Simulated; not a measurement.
# LiVO2 (C2/m): other levels of theory at one geometry

The task here is to estimate one member of a computed series from the others.

Computed with an electronic-structure code (DFT at several levels, plane waves, PAW, unless a step's input says otherwise).

3 further runs of the same task are left out: 3 that didn't finish. Runs told in other sessions of the task aren't counted.

**The system as given**

It takes space group C2/m (No. 12, monoclinic). The conventional cell has a = 5.164 Å, b = 2.955 Å, c = 5.207 Å, α = 90.00°, β = 110.01°, γ = 90.00°. Li (site symmetry 2/m) has 6 O at 2.16 to 2.17 Å in its first shell of neighbours. V (site symmetry 2/m) is surrounded by 6 O at 2.03 to 2.08 Å. O (site symmetry m) is surrounded by 3 V at 2.03 to 2.08 Å and 3 Li at 2.16 to 2.17 Å.

Cell or atoms stand a little off a more symmetric structure (R-3m at a tolerance of 0.3 Å), so results at this geometry aren't those of that ideal crystal.

Coordinates:

```xyz
8
Lattice="1.5169 0.8758 4.9037 -1.4379 -0.8302 9.7752 0.0396 -3.3892 9.7752" Properties=species:S:1:pos:R:3 pbc="T T T"
Li    0.0396   -3.3892    9.7752
V     0.0395    0.0228    7.3394
O     0.0371    0.0214    3.5701
O     0.0419    0.0242   11.1088
Li    0.0198   -1.6946    4.8876
V     0.0593   -1.6718   12.2270
O     0.0569   -1.6732    8.4577
O     0.0617   -1.6704   15.9964
```

An earlier run at PBE+U (U_eff = 3.2 eV on V 3d) left this cell at 9.331 Å³/atom and 0.03 GPa (10×10×5 mesh), gap on the mesh 1.74 eV, spin moments in the atoms' spheres V 1.52, -1.52 μB. The large moments point both ways and cancel.

Levels to run: PBE+U with U = 5 eV on V 3d; PBE+U with U = 3 eV on V 3d; PBE+U with U = 2 eV on V 3d. Hardware: 4 threads of Arm Neoverse V2, shared host.

The first run:

input.yaml

```yaml
crystal:
  lattice:
    - [1.5169008154, 0.8757830941, 4.9036716014]
    - [-1.4378705928, -0.8301549738, 9.7752011368]
    - [0.0395661175, -3.3891504212, 9.7752011368]
  atoms:
    - { symbol: Li, position: [0.0, 0.0, 1.0] }
    - { symbol: V, position: [0.5, 0.5, 0.0], spin: 1.67 }
    - { symbol: O, position: [0.2511998576, 0.2392081136, 0.0] }
    - { symbol: O, position: [0.7488001424, 0.7607918864, 0.0] }
    - { symbol: Li, position: [0.0, 0.0, 0.5] }
    - { symbol: V, position: [0.5, 0.5, 0.5], spin: -1.67 }
    - { symbol: O, position: [0.2511994508, 0.2392081469, 0.5] }
    - { symbol: O, position: [0.7488005492, 0.7607918531, 0.5] }
basis:
  ecutwfc: 420
  ecutrho_ratio: 4
kpoints:
  mp_grid: { grid: [10, 10, 5] }
hamiltonian:
  xc: pbe
  hubbard: { sites: [{ species: V, l: d, u_eff: 5.0 }] }
scf:
  occupations: { method: gaussian, width: 0.05 }
  lower_state_search: "off"
output:
  forces: true
  stress: true
  eigenvalues: true
  populations: true
  hubbard: { sites: [{ species: V, l: d }] }
  dos: { projected: true, de: 0.02 }
magnetization:
  spin_polarized: true
checkpoint:
  read: start.run
  write: ck
  compress: false
  write_wavefunctions: false
  write_every: 100000
```

start.run holds the state of a PBE+U run on this cell.

Started as:

```
$ dft run input.yaml --threads 4 --pin off --max-ram 7168MiB --backend cpu --events-out ev --progress --plain --runs-dir out
```

Among the steps run: PBE+U with U = 5 eV on V 3d; PBE+U with U = 3 eV on V 3d; PBE+U with U = 2 eV on V 3d.

One of the session's tables, all rows but one given; the rest of the session is left out.

```
                        level  gap on the mesh (eV)  largest spin moment (μB)
  PBE+U with U = 2 eV on V 3d                  1.02                      1.48
  PBE+U with U = 3 eV on V 3d                  1.59                      1.51
PBE+U with U = 3.2 eV on V 3d                  1.74                      1.52
  PBE+U with U = 5 eV on V 3d                     ?                         ?
```

Estimate the missing values for PBE+U with U = 5 eV on V 3d.

**Answer.** gap on the mesh (eV): 2.72; largest spin moment (μB): 1.55. In the column «gap on the mesh (eV)» it is the highest.

The gap is widest with PBE+U with U = 5 eV on V 3d (2.72 eV) and narrowest with PBE+U with U = 2 eV on V 3d (1.02 eV). Runs that start from the base's state can stay on it, so another U may have a lower state that wasn't reached. Total energies of different levels have different zeros and can't be compared.

Caveats from the session: Warnings in the runs' records: stability check not made.

Cost: 4 timed runs behind this (inputs of 8 atoms) took 14 to 96 s of wall time each, on 4 threads of Arm Neoverse V2. The machines were shared, and the program was a development build.
